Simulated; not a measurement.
# RbHS: the cost of one run

Program: an electronic-structure code. Level of theory: reference: DFT, r2SCAN, plane waves, PAW. These are calculated values, not measurements.

1 further run of the same task is left out (it didn't finish).

## 1. Starting point

It takes space group P2_1/m (No. 11, monoclinic). Conventional cell: a = 4.590 Å, b = 5.138 Å, c = 6.899 Å, α = 90.00°, β = 101.34°, γ = 90.00°. Rb (site symmetry m) is surrounded by 3 H at 3.07 to 3.10 Å and 6 S at 3.41 to 3.49 Å. H (site symmetry m) is surrounded by 1 S at 1.34 Å. S (site symmetry m) is surrounded by 1 H at 1.34 Å.

Structure file:

```cif
data_structure
_symmetry_space_group_name_H-M 'P 1'
_symmetry_Int_Tables_number 1
_cell_length_a 4.5898
_cell_length_b 5.1382
_cell_length_c 6.8994
_cell_angle_alpha 90.000
_cell_angle_beta 101.344
_cell_angle_gamma 90.000
_cell_volume 159.54
loop_
_atom_site_label
_atom_site_type_symbol
_atom_site_fract_x
_atom_site_fract_y
_atom_site_fract_z
_atom_site_occupancy
Rb1 Rb 0.23063 0.25000 0.76172 1
Rb2 Rb 0.76937 0.75000 0.23828 1
H1 H 0.51914 0.25000 0.39611 1
H2 H 0.48086 0.75000 0.60389 1
S1 S 0.26515 0.25000 0.26026 1
S2 S 0.73485 0.75000 0.73974 1
```

## 2. Reference

File input.yaml:

```yaml
crystal:
  lattice:
    - [4.5898245173, 0.0, 0.0103713538]
    - [0.0, 5.1382472947, 0.0]
    - [-1.3723609083, 0.0, 6.7615774149]
  atoms:
    - { symbol: Rb, position: [0.2306330424, 0.25, 0.761715178] }
    - { symbol: Rb, position: [0.7693669576, 0.75, 0.238284822] }
    - { symbol: H, position: [0.5191369394, 0.25, 0.3961146002] }
    - { symbol: H, position: [0.4808630606, 0.75, 0.6038853998] }
    - { symbol: S, position: [0.2651515832, 0.25, 0.2602592778] }
    - { symbol: S, position: [0.7348484168, 0.75, 0.7397407222] }
kpoints:
  mp_grid: { grid: [4, 4, 4] }
hamiltonian:
  xc: r2scan
scf:
  occupations: { method: fixed }
  n_extra_bands: 5
output:
  forces: true
  stress: true
  eigenvalues: true
```

On the command line:

```
$ dft run input.yaml --threads 4 --pin off --max-ram 4608MiB --backend cpu --events-out ev --progress --plain --runs-dir out
```

**Question.** How long does this run take on 4 threads of Arm Neoverse N1, shared host, and how much memory does it need?

About 6.9 s, with a peak of 0.78 GiB.
